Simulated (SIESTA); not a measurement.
## MnS under changes of volume

One of the cells (21.464 Å³/atom); the others are scaled copies at fixed shape and fractional positions:

```
Mn S
1.0
     3.95358    0.00000    0.00000
    -1.97679    3.42390    0.00000
     0.00000    0.00000    6.34253
Mn S
2 2
Direct
  0.66667 0.33333 0.49884
  0.33333 0.66667 0.99884
  0.33333 0.66667 0.62615
  0.66667 0.33333 0.12615
```

The cell is a database's computed one.

- Program: SIESTA 5.4.2
- Functional: PBEsol
- Potentials or basis: PseudoDojo 0.4 standard (PBEsol files)
- Basis: DZP (energy shift 0.003 Ry; two zetas on semicore shells)
- Grid cutoff: 800 Ry
- Energy shift: 0.003 Ry
- k mesh: 6 × 6 × 3
- Occupations: fermi-dirac, width 0.05 eV
- Spin: collinear spin, ferromagnetic start
- Starting moments: [4.0, 4.0, 0.0, 0.0] μB

| volume (Å³/atom) | energy over the lowest point (meV/atom) | pressure (GPa) | moment (μB per cell) | largest force (eV/Å) |
| --- | --- | --- | --- | --- |
| 20.176 | 12.91 | 3.6 | 9.58 | 0.352 |
| 20.606 | 5.05 | 2.1 | 9.65 | 0.325 |
| 21.035 | 1.29 | 0.9 | 9.72 | 0.305 |
| 21.464 | 0.00 | 0.0 | 9.83 | 0.287 |
| 21.893 | 0.83 | -1.0 | 9.90 | 0.267 |
| 22.323 | 4.51 | -2.0 | 9.94 | 0.249 |
| 22.752 | ? | ? | ? | ? |

What does the run at 22.752 Å³/atom give?

Energy over the lowest point 11.07 meV/atom; pressure -3.0 GPa; moment 9.97 μB per cell; largest force 0.233 eV/Å.

Worked out: A Birch-Murnaghan fit of order 3 (a polynomial in V^(-2/3)) to the other rows has its minimum at 21.46 Å³/atom with B0 = V·E''(V) = 46 GPa and B' = 6.8 at fixed shape and positions, which overstates the stiffness. It gives 9.56 meV/atom at 22.752 Å³/atom, against the run's 11.07, and -dE/dV = -2.2 GPa, against -3.0. A parabola through the other rows of the moment, of slope 0.133 μB per Å³/atom there, extrapolates to 10.01 μB, against the run's 9.97.

Energies are extrapolated to zero smearing.

Caveats: short orbitals over semicore shells can move pressures by several GPa; the basis of atomic orbitals isn't converged, which shifts pressures, moduli and gaps; only a ferromagnetic start was run, and an antiferromagnetic order may lie lower in energy.

Run times: 7 timed runs behind this (PBEsol single point; inputs of 4 atoms) needed 66 to 72 s of wall time each (median 69 s), on one thread of Arm Neoverse V2. Launch command of the longest: `siesta MnS.fdf > MnS.out 2>&1`. The hosts were shared, so the times are rough.
